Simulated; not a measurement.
# Ba$_{2}$HN: pressure against volume

Ba$_{2}$HN, R-3m, a = 4.023 Å, c = 20.738 Å. The structure is a COD entry; whether it is the stable form wasn't checked. The program: PBE, PAW, 420 eV, Γ-centred 9×9×9 mesh on 4 atoms, Gaussian smearing 0.02 eV; no spin polarisation. Shape and atoms are relaxed at each volume; pressure is positive in compression.

```tsv
V (Å³/atom)	P (GPa)
21.311	5.46
22.038	3.78
22.764	2.33
23.491	1.09
24.218	0.03
24.944	?
25.671	-1.69
26.639	-2.57
```

**Question.** Take V0 = 24.218 Å³/atom, count pressures from its P0 = 0.03 GPa, fit the third-order Birch–Murnaghan form to the other rows, and predict the missing pressure.

**Answer.** With the Eulerian strain f = ½[(V0/V)^(2/3) − 1] and y = (P − P0)/[3f(1 + 2f)^(5/2)], the form is the line y = B0 + 1.5 B0 (B0′ − 4) f. Rows (f, y): 0.04449, 32.9; 0.03245, 32.9; 0.02107, 32.8; 0.01026, 32.7; -0.01905, 33.2; -0.03077, 33.0. Means f = 0.009742, y = 32.917; Σ(Δf)² = 0.004322, ΣΔfΔy = -0.01393; the slope is their ratio. y = 32.95 − 3.222 f GPa, so B0 = 33.0 GPa and B0′ = 4 + 2 × (-3.222)/(3 × 32.95) = 3.93. At V = 24.944, f = -0.00975, y = 32.98 and P = -0.89 GPa. The run gave -0.89 GPa, the same to the digits shown.

Cost: 8 runs of about 5.2 core-minutes in all, on Arm Neoverse V2 (shared hosts).